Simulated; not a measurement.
# Zn$_{2}$SeS: pressure against volume

Zn$_{2}$SeS, P-4m2, a = 3.950 Å, c = 5.587 Å. The structure is a Materials Project entry; whether it is the stable form wasn't checked. The program: PBE, PAW, 420 eV, Γ-centred 8×8×6 mesh on 4 atoms, Gaussian smearing 0.02 eV; no spin polarisation. Shape and atoms are relaxed at each volume; pressure is positive in compression.

| V (Å³/atom) | P (GPa) |
| --- | --- |
| 19.179 | 10.72 |
| 19.833 | ? |
| 20.487 | 4.50 |
| 21.141 | 2.09 |
| 21.795 | 0.04 |
| 22.448 | -1.70 |
| 23.102 | -3.17 |
| 23.974 | -4.79 |

**Question.** Take V0 = 21.795 Å³/atom, count pressures from its P0 = 0.04 GPa, fit the third-order Birch–Murnaghan form to the other rows, and predict the missing pressure.

**Answer.** With the Eulerian strain f = ½[(V0/V)^(2/3) − 1] and y = (P − P0)/[3f(1 + 2f)^(5/2)], the form is the line y = B0 + 1.5 B0 (B0′ − 4) f. Rows (f, y): 0.04449, 64.7; 0.02106, 63.7; 0.01026, 63.3; -0.00974, 62.6; -0.01904, 61.9; -0.03078, 61.3. Means f = 0.002708, y = 62.917; Σ(Δf)² = 0.003889, ΣΔfΔy = 0.1720; the slope is their ratio. y = 62.80 + 44.22 f GPa, so B0 = 62.8 GPa and B0′ = 4 + 2 × (44.22)/(3 × 62.80) = 4.47. At V = 19.833, f = 0.03245, y = 64.23 and P = 7.36 GPa. The run gave 7.35 GPa, so the fit is 0.01 GPa too high, within twice the rms miss on the fitted rows (0.009 GPa).

Wall-clock times with 4 atoms in the input, where recorded: PBE fixed-volume relaxation (7 runs), 45 to 57 s each; PBE cell relaxation, 72 s. They ran on one thread of Arm Neoverse V1. Each time covers all that its run computed. The hosts were shared with other jobs. The program was a development build.
